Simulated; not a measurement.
**How PbSe (Clausthalite, Fm-3m) expands on warming**

Aim: the lattice, expansion, heat capacity and bulk modulus of PbSe (Clausthalite) as it warms.

What experiment has found for this phase:
- heat capacity C_P per formula unit 50 J/mol/K near room temperature (given in “The role of ionized impurity scattering on the thermoelectric performances of rock salt AgPbmSnSe2+m”, 2016, arxiv:1604.03822)

Main program and level: unnamed code; DFT LDA, scalar-relativistic, plane waves, PAW, in the first sound run; inputs show where later runs differ.

## 1. The structure

Symmetry: Fm-3m, No. 225, cubic system. Conventional cell: a = 6.121 Å, b = 6.121 Å, c = 6.121 Å, α = 90.00°, β = 90.00°, γ = 90.00°. Nearest to Pb lie 6 Se at 3.06 Å. Se has 6 Pb at 3.06 Å nearest. Farther neighbours and most contacts between anions are not listed.

## 2. Probe on a coarse mesh

Before spending time, one coarse run tells the gap and the pressure of the starting cell.

input.yaml reads:

```yaml
crystal:
  lattice:
    - [0.0, 3.06065, 3.06065]
    - [3.06065, 0.0, 3.06065]
    - [3.06065, 3.06065, 0.0]
  atoms:
    - { symbol: Pb, position: [0.0, 0.0, 0.0] }
    - { symbol: Se, position: [0.5, 0.5, 0.5] }
kpoints:
  mp_grid: { grid: [6, 6, 6] }
hamiltonian:
  xc: lda
scf:
  occupations: { method: gaussian, width: 0.1 }
  lower_state_search: "off"
output:
  forces: true
  stress: true
  eigenvalues: true
```

Launch:

```sh
dft run input.yaml --threads 8 --pin off --max-ram 16384MiB --backend cpu --events-out ev --progress --plain --runs-dir out
```

Numbers of over 12 decimals in the logs are rounded to 6 here.

The program printed:

```text
Engine: dft, aarch64-unknown-linux-gnu
Pseudopotentials: kind: paw
Pseudopotential: Pb, paw, valence charge 14, recommended cutoff 420 eV (normal), Pb.paw
Pseudopotential: Se, paw, valence charge 16, recommended cutoff 420 eV (normal), Se.paw
Functional definition: SPW92
  exchange = slater_x
  correlation = pw_c
Crystal: 2 atoms, lattice volume = 57.342 Å³
Basis set: ecut = 420 eV, 1139 PW (Γ)
Bands: 19, of which v1, the nominal top of the filled ones, is band 15 counted from 1 (14 counted from 0)
Symmetry: 48 space group operations
Space group: Fm-3m (ITA 225), of the structure as read, at distance tolerance 3.9e-5 Å
k-points: 16 of 216
Non-local potential: Pb, projectors of the file, l = 0: 2, l = 1: 2, l = 2: 2, l = 3: 2
Non-local potential: Se, projectors of the file, l = 0: 2, l = 1: 2, l = 2: 3, l = 3: 1
PAW form: soft (Blöchl's): semilocal exchange-correlation on the pseudo side does not see the compensation charge
PAW frozen core: Pb, regenerated for the run's functional, and the local potential with it (the file was generated under x = pbe(κ = 0.804, μ = 0.219515), c = pbe(β = 0.066725))
PAW frozen core: Se, regenerated for the run's functional, and the local potential with it (the file was generated under x = pbe(κ = 0.804, μ = 0.219515), c = pbe(β = 0.066725))
PAW one-centre angular grid: Pb, 590 points (default); XC on 64 Gauss nodes
PAW one-centre angular grid: Se, 590 points (default); XC on 64 Gauss nodes
Initial density: superposition of atomic densities (neutral atoms: chi_scale 0, normalization atom), corrected by the library's trained network
Initial wavefunctions: pseudopotential atomic-orbital guess
Functional: x = slater, c = lda
SCF iter   1: F=—  HF=-16986.650127 eV  |F-HF|=—  |Δ(HF+E_count)|=         —  Δρ=4.20e-3  dr2=7.98e-3  ethr=1.77e-3  ⟨swp⟩=5.9  Hψ=1449  notcnv=0
preconditioner: auto → none  [insulator: Δε(μ)=0.160 eV  Ē_g=15.182 eV  σ=0.100 eV  W_gap=0.74  n_scr=14 (ndim 8)  ℏωp=21.9 eV  f_vac=0.019  D(μ)=0.22/eV (n_scr^D=0)  ε∞_Penn≈3.1]
SCF iter   2: F=—  HF=-16986.646477 eV  |F-HF|=—  |Δ(HF+E_count)|=   3.65e-3  Δρ=2.06e-3  dr2=1.27e-3  ethr=2.66e-5  ⟨swp⟩=2.2  Hψ=552  notcnv=0
SCF iter   3: F=—  HF=-16986.646202 eV  |F-HF|=—  |Δ(HF+E_count)|=   2.74e-4  Δρ=6.13e-4  dr2=3.57e-4  ethr=4.25e-6  ⟨swp⟩=2.0  Hψ=464  notcnv=0
SCF iter   4: F=—  HF=-16986.646089 eV  |F-HF|=—  |Δ(HF+E_count)|=   1.13e-4  Δρ=1.73e-4  dr2=7.77e-6  ethr=1.19e-6  ⟨swp⟩=2.2  Hψ=526  notcnv=0
SCF iter   5: F=—  HF=-16986.646086 eV  |F-HF|=—  |Δ(HF+E_count)|=   3.36e-6  Δρ=2.53e-5  dr2=4.16e-7  ethr=2.59e-8  ⟨swp⟩=2.0  Hψ=545  notcnv=0
SCF iter   6: F=-16986.646085 eV  HF=-16986.646085 eV  |F-HF|=2.06e-8  |Δ(HF+E_count)|=   3.68e-7  Δρ=7.29e-6  dr2=3.02e-8  ethr=3.33e-10  ⟨swp⟩=5.8  Hψ=1407  notcnv=0
SCF 1 converged in 6 iterations: F = -16986.646085 eV  dr2 = 3.02e-8
  greatest PAW one-centre occupation: 1.000 electrons in one spin orbital (limit 2), on the Se atom at site 1 (counted from 0), in its partial waves of l = 2
SCF converged after 6 iterations
Free energy (F): -16986.646085 eV
Harris-Foulkes:  -16986.646085 eV  (|F-HF|=2.06e-8)
Internal energy: -16986.645200 eV  (E = F + TS)
E sigma→0 (E₀):  -16986.645643 eV
Entropy (-TS):   -0.000885 eV (-0.443 meV/atom)
Fermi energy:    8.750123 eV
--- Per-component energies (eV) ---
  E_band       = -436.715506
  E_kinetic    = 406.902276
  E_local      = -3539.821138  (includes V_loc(G=0)·N_el)
  E_nonlocal   = -235.206167
  E_hartree    = 1641.820824
  E_xc         = -323.271506
  E_vxc        = -232.570979  (∫ρ·V_xc dr)
  E_paw        = -11927.501364  (= ΣΔE_a)
  E_vpaw       = -119.669744  (= ΣTr[D̂ρ^β])
  E_aug_tail   = -0.000515  (compensation charges beyond the density's cutoff)
  E_ewald      = -3011.707258
  E_core_change = 2.139649  (= ΣΔE_core)
  E_smearing   = -0.000885  (= −TS)
  E_closure    = -0.000000  (closes the sum)
  Σ components = -16986.646085   (vs F -16986.646085, Δ=0.00e0)
--- Forces (eV/Å), atoms counted from 1 ---
  atom   1  Pb    -0.00000000     0.00000000    -0.00000000
  atom   2  Se     0.00000000     0.00000000     0.00000000
  max |Σ_I F_I| component: 1.62e-29 eV/Å
--- Stress (GPa, compression-positive) ---
       -2.187147      -0.000000       0.000000
       -0.000000      -2.187147      -0.000000
        0.000000      -0.000000      -2.187147
  P = ⅓ Tr σ = -2.1871 GPa (-21.871 kbar)
--- Band table (eV; the first three rows and the last of 16) ---
  k-point 0: bands = [... 11 lower, 2.2381, 6.8179, 6.8179, 6.8179, 13.2790, 13.2790, 13.2790, 15.1858]
  k-point 1: bands = [... 11 lower, 1.6028, 6.8927, 6.8927, 7.2438, 11.7065, 12.2518, 12.2518, 14.9320]
  k-point 2: bands = [... 11 lower, 0.4188, 7.0960, 7.0960, 7.9660, 9.9229, 10.8791, 10.8791, 15.6782]
  k-point 15: bands = [... 11 lower, 0.6983, 4.0345, 4.8956, 7.0421, 11.5419, 12.9951, 14.0789, 15.1407]
```

Run time: 0.34 s. Hardware: 8 threads of Arm Neoverse V2, shared host; peak memory 0.41 GiB; 1.2 s of CPU time.

Numbers from this step:

```yaml
pressure: -2.187 GPa
volume_per_atom: 28.67 Å³/atom
gap_on_the_k_mesh: 0.1853 eV
```

The start is under -2.2 GPa at this level and looks like an insulator or semiconductor on this mesh.

## 3. Finding the static equilibrium

The vibrations must be taken about the equilibrium of this functional, not about the starting cell, so the structure is relaxed.

input.yaml, the sections that differ from step 2:

```yaml
kpoints:
  mp_grid: { grid: [10, 10, 10] }
scf:
  occupations: { method: gaussian, width: 0.01 }
  lower_state_search: "off"
output:
  forces: true
  stress: true
  eigenvalues: true
  write_density: true
  write_potential: true
  elf: true
  volumetric_format: npy
relax:
  adjacent_minimum: "off"
  f_tol: 0.005
  max_steps: 80
  cell: { stress_tol: 0.05 }
# crystal, hamiltonian: as in step 2
```

The program printed:

```text
[...]
Crystal: 2 atoms, lattice volume = 57.342 Å³
Basis set: ecut = 420 eV, 1139 PW (Γ)
Bands: 19, of which v1, the nominal top of the filled ones, is band 15 counted from 1 (14 counted from 0)
Symmetry: 48 space group operations
[...]
k-points: 47 of 1000
[...]
SCF iter   1: F=—  HF=-16986.644855 eV  |F-HF|=—  |Δ(HF+E_count)|=         —  Δρ=4.17e-3  dr2=7.03e-3  ethr=1.77e-3  ⟨swp⟩=6.4  Hψ=4300  notcnv=0
[...]
SCF iter   6: F=-16986.641430 eV  HF=-16986.641430 eV  |F-HF|=5.92e-8  |Δ(HF+E_count)|=   4.96e-7  Δρ=9.66e-6  dr2=6.26e-8  ethr=3.33e-10  ⟨swp⟩=9.1  Hψ=6769  notcnv=0
SCF 1 converged in 6 iterations: F = -16986.641430 eV  dr2 = 6.26e-8
  Residual-converged pass: ⟨swp⟩=1.0  Hψ=1083  notcnv=0  max |occ|·‖R‖ = 7.0e-9 eV (tolerance 1.0e-8 eV)  dr2=6.26e-8  dr2_onsite=2.82e-8  max |Δocc| = 3.4e-45
[...]
relax step   1: F+E_penalty+E_count = -16986.64143031 eV  Δ(F+E_penalty+E_count) = +0.000e0 eV  max|allowed force component| = 8.875e-31 eV/Å  Δτ_max = 0.0000 Å  P = -2.097 GPa  Ω = 57.342 Å³  (6 SCF iters, dr2 threshold 1.00e-7 eV, accepted)
Crystal: 2 atoms, lattice volume = 54.004 Å³
Basis set: ecut = 420 eV, 1067 PW (Γ)
[...]
iter 1 solved again at ethr=4.70e-6 eV; its pass at ethr=3.10e-3 eV (dr2=1.41e-3 eV) is discarded
[...]
SCF iter   6: F=-16986.652605 eV  HF=-16986.652605 eV  |F-HF|=2.36e-10  |Δ(HF+E_count)|=   4.43e-9  Δρ=5.62e-7  dr2=1.63e-10  ethr=1.02e-11  ⟨swp⟩=5.1  Hψ=4919  notcnv=0
SCF 2 converged in 6 iterations: F = -16986.652605 eV  dr2 = 1.63e-10
relax step   2: F+E_penalty+E_count = -16986.65260465 eV  Δ(F+E_penalty+E_count) = -1.117e-2 eV  max|allowed force component| = 2.852e-31 eV/Å  Δτ_max = 0.0000 Å  P = +1.192 GPa  Ω = 54.004 Å³  energy of the carried Pulay correction = +4.991e-4 eV  (6 SCF iters, dr2 threshold 2.00e-7 eV, accepted)
Crystal: 2 atoms, lattice volume = 55.167 Å³
[...]
SCF iter   4: F=-16986.656667 eV  HF=-16986.656667 eV  |F-HF|=1.18e-8  |Δ(HF+E_count)|=   9.45e-7  Δρ=1.74e-5  dr2=5.98e-8  ethr=6.67e-10  ⟨swp⟩=7.7  Hψ=6393  notcnv=0
SCF 3 converged in 4 iterations: F = -16986.656667 eV  dr2 = 5.98e-8
relax step   3: F+E_penalty+E_count = -16986.65666672 eV  Δ(F+E_penalty+E_count) = -4.062e-3 eV  max|allowed force component| = 7.067e-31 eV/Å  Δτ_max = 0.0000 Å  P = -0.027 GPa  Ω = 55.167 Å³  energy of the carried Pulay correction = +3.194e-4 eV  (4 SCF iters, dr2 threshold 2.00e-7 eV, accepted)
[...]
SCF iter   5: F=-16986.656364 eV  HF=-16986.656364 eV  |F-HF|=3.64e-12  |Δ(HF+E_count)|=    0.00e0  Δρ=2.93e-8  dr2=4.34e-13  ethr=1.00e-12  ⟨swp⟩=5.3  Hψ=3813  notcnv=0
SCF 4 converged in 5 iterations: F = -16986.656364 eV  dr2 = 4.34e-13
relax step   4: F+E_penalty+E_count = -16986.65636356 eV  Δ(F+E_penalty+E_count) = +3.032e-4 eV  max|allowed force component| = 1.113e-30 eV/Å  Δτ_max = 0.0000 Å  P = -0.029 GPa  Ω = 55.167 Å³  stress off target by 2.90e-2 GPa  SCF on the basis re-selected at this cell (its energy is not comparable with the rows above)  (5 SCF iters)
basis re-selected at this cell: Δ(F+E_penalty+E_count) = +3.032e-4 eV, ΔP = -0.002 GPa vs the last step (what re-selecting the basis moved, of the pressure what is left beyond the Pulay correction that the steps carried, after the strain that the cell walked since its last selection, with what the two solves' SCF thresholds leave and, on support functions, any second-order correction that the steps lacked; it is no m [...]
SCF converged after 5 iterations
Free energy (F): -16986.656364 eV
[...]
Internal energy: -16986.656363 eV  (E = F + TS)
E sigma→0 (E₀):  -16986.656364 eV
Entropy (-TS):   -0.000000 eV (-0.000 meV/atom)
Fermi energy:    9.365024 eV
[...]
--- Stress (GPa, compression-positive) ---
       -0.028983      -0.000000      -0.000000
       -0.000000      -0.028983       0.000000
       -0.000000       0.000000      -0.028983
  P = ⅓ Tr σ = -0.0290 GPa (-0.290 kbar)
--- Band table (eV; the first three rows and the last of 47) ---
  k-point 0: bands = [... 11 lower, 2.9446, 7.2877, 7.2877, 7.2877, 14.0079, 14.0079, 14.0079, 15.7487]
  k-point 1: bands = [... 11 lower, 2.6550, 7.3166, 7.3166, 7.4937, 13.2130, 13.5183, 13.5183, 15.5700]
  k-point 2: bands = [... 11 lower, 1.9617, 7.4027, 7.4027, 7.9463, 11.9499, 12.5895, 12.5895, 15.5433]
  k-point 46: bands = [... 11 lower, 1.1121, 4.5216, 5.0755, 8.0656, 11.5645, 13.8270, 14.5916, 16.3104]
--- Relaxed structure (3 steps of the walk, 3 accepted, 1 SCFs on fresh bases) ---
  F+E_penalty+E_count = -16986.65636356 eV   max|allowed force component| = 1.113e-30 eV/Å   (the final SCF, on the basis selected at the relaxed cell)
  cell:  # Å, volume = 55.1674 Å³
    - [0, 3.021465, 3.021465]
    - [3.021465, 0, 3.021465]
    - [3.021465, 3.021465, 0]
  atoms:
    - { symbol: Pb, position: [0, 0, 0] }
    - { symbol: Se, position: [0.5, 0.5, 0.5] }
```

Elapsed: 1.8 s, on 8 threads; peak memory 0.49 GiB.

The steps of the relaxation:

| step | energy less that of the first step (eV) | largest force component (eV/Å) | pressure (GPa) | volume (Å³) |
| --- | --- | --- | --- | --- |
| 1 | 0.0000 | 0.0000 | -2.10 | 57.34 |
| 2 | -0.0112 | 0.0000 | 1.19 | 54.00 |
| 3 | -0.0152 | 0.0000 | -0.03 | 55.17 |
| 4* | -0.0149 | 0.0000 | -0.03 | 55.17 |

Relaxation steps marked * repeat the geometry before them on a plane-wave basis chosen anew for their cell, so energy and pressure can jump there.

The run keeps the 48 symmetry operations that it works with, so distortions that break them were not tested.

| conventional cell, symmetrised | before | after | change |
| --- | --- | --- | --- |
| a (Å) | 6.121 | 6.043 | -1.3 % |
| b (Å) | 6.121 | 6.043 | -1.3 % |
| c (Å) | 6.121 | 6.043 | -1.3 % |
| volume (Å³/atom) | 28.67 | 27.58 | -3.8 % |

The relaxed structure:

```xyz
2
Lattice="0.0000 3.0215 3.0215 3.0215 0.0000 3.0215 3.0215 3.0215 0.0000" Properties=species:S:1:pos:R:3 pbc="T T T"
Pb    0.0000    0.0000    0.0000
Se    3.0215    3.0215    3.0215
```

This step gave:

```
pressure          : -0.02898 GPa
volume per atom   : 27.58 Å³/atom
gap on the k-mesh : 0.05094 eV
```

Electrostatic potential energy in the ac plane of the conventional cell at fractional y = 0.000, with atoms of Pb and Se within 0.2 Å of it. With pseudopotentials it is smooth inside the atoms' cores, unlike the true potential.

Ten even steps from '0' (-32 eV) to '9' (12 eV), each cell a mean:
```
20179855764798501
00589975545899720
46899997678999875
89999999999999998
99999999889999999
68999986457999987
55799850002799854
75589710210589746
86589710320489657
65699830000699755
56899973115899975
89999998778999998
99999999999999999
78999999889999987
13799986557999851
00389965655899600
30179856875698402
```
Columns run along a (6.0 Å; values clipped at the 3rd and 97th percentile), rows up along c (6.0 Å), edges of the conventional cell, whose origin can differ from the input's. Atoms in or near the plane, at fractional coordinates: Pb at (0.00, 0.00), Pb at (0.50, 0.50), Se at (0.50, 0.00), Se at (0.00, 0.50).

Valence density in the ac plane of the conventional cell at fractional y = 0.000, with atoms of Pb and Se within 0.2 Å of it. It is the smooth field of the valence electrons, not physical close to the nuclei.

Ten steps, logarithmic in the rise over the least value, from '0' (0 e/Å³) to '9' (33 e/Å³), each cell a mean:
```
65310126984110246
43200013542100134
21100011211000012
10000000110000000
10000000100000001
21100011221000011
43100023443100124
86210135664201148
97310136764211259
74210124653100136
32100012332100112
11000001110000001
00000000000000000
11000001110000001
32100012321100123
54210124763100135
75310137984211246
```
Columns run along a (6.0 Å), rows up along c (6.0 Å), edges of the conventional cell, whose origin can differ from the input's. Atoms in or near the plane, at fractional coordinates: Pb at (0.00, 0.00), Pb at (0.50, 0.50), Se at (0.50, 0.00), Se at (0.00, 0.50).

ELF in the ac plane of the conventional cell at fractional y = 0.000, with atoms of Pb and Se within 0.2 Å of it. It is the smooth field of the valence electrons, not physical close to the nuclei.

Ten even steps from '_' (0.01) to '@' (0.78), each cell a mean:
```
__::==--==%%@@##==++@@@@++--==--__
--====----##@@@@@@@@@@%%==::==++--
====--::::++%%@@@@@@%%**--..--====
----::....::==++****++--..__..::--
**++==::__..::------::..__..--==++
@@@@##==::::--========::..--**%%@@
@@@@@@##----====----++==::++%%@@@@
==##@@%%==--==::____--==--**@@@@++
::##@@%%======..____--==--**@@@@==
**@@@@##----++--..::====--++@@@@##
@@@@@@**::::==++======--::==%%@@@@
%%##**--....::--==----::..::++##%%
==--::..__..::--====--::__..::--==
==--::....--**##%%%%##==::..::----
==++==::::**@@@@@@@@@@##==::--====
..--++----##@@@@####@@@@++--====::
__..======%%@@**::==@@@@**--==--__
```
Columns run along a (6.0 Å), rows up along c (6.0 Å), edges of the conventional cell, whose origin can differ from the input's. Atoms in or near the plane, at fractional coordinates: Pb at (0.00, 0.00), Pb at (0.50, 0.50), Se at (0.50, 0.00), Se at (0.00, 0.50).

The relaxation ends with a pressure of -0.03 GPa.

## 4. Tight relaxation

The relaxation is repeated with tighter thresholds on force and stress, since phonons are sensitive to what is left; a change of mesh or smearing in the input moves the cell too.

input.yaml reads:

```yaml
crystal:
  lattice:
    - [0.0, 3.0214651372, 3.0214651372]
    - [3.0214651372, 0.0, 3.0214651372]
    - [3.0214651372, 3.0214651372, 0.0]
  atoms:
    - { symbol: Pb, position: [0.0, 0.0, 0.0] }
    - { symbol: Se, position: [0.5, 0.5, 0.5] }
kpoints:
  mp_grid: { grid: [12, 12, 12] }
hamiltonian:
  xc: lda
scf:
  occupations: { method: gaussian, width: 0.01 }
  lower_state_search: "off"
output:
  forces: true
  stress: true
  eigenvalues: true
relax:
  adjacent_minimum: "off"
  f_tol: 0.001
  max_steps: 60
  cell: { stress_tol: 0.01 }
```

The program printed:

```text
[...]
Crystal: 2 atoms, lattice volume = 55.167 Å³
Basis set: ecut = 420 eV, 1067 PW (Γ)
Bands: 19, of which v1, the nominal top of the filled ones, is band 15 counted from 1 (14 counted from 0)
Symmetry: 48 space group operations
[...]
k-points: 72 of 1728
[...]
k-point 71: bands = [... 11 lower, 1.0627, 4.7911, 4.7911, 8.4819, 11.0802, 14.2251, 14.2251, 17.0663]
--- Relaxed structure (3 steps of the walk, 3 accepted, 1 SCFs on fresh bases) ---
[...]
cell:  # Å, volume = 55.1432 Å³
    - [0, 3.021023, 3.021023]
    - [3.021023, 0, 3.021023]
    - [3.021023, 3.021023, 0]
  atoms:
    - { symbol: Pb, position: [0, 0, 0] }
    - { symbol: Se, position: [0.5, 0.5, 0.5] }
[key lines of the parts left out:]
SCF converged after 6 iterations
Free energy (F): -16986.656100 eV
Fermi energy:    9.372247 eV
P = ⅓ Tr σ = -0.0001 GPa (-0.001 kbar)
```

Run time: 2.2 s. Hardware: 8 threads; peak memory 0.52 GiB.

Little changed from the start: no atom moved by 0.005 Å and no cell edge by 0.1 %.

This step gave:

```
pressure          : -1.24e-4 GPa
volume per atom   : 27.57 Å³/atom
gap on the k-mesh : 0.04922 eV
```

The residual pressure is -1.2e-4 GPa, small enough for phonons.

(Part 1 of 3 ends here.)

[Logs are printed without paths, hosts, clocks, repeated set-up lines and the standing remarks that a program may print on its own settings, such as how far it seeks lower states.]

[Hosts, paths, dates, database ids (printed as entryN), source tags and the programs' standing remarks are cut or masked in the printed files.]

[A step with changed settings may run another functional than the one named; its input shows which.]
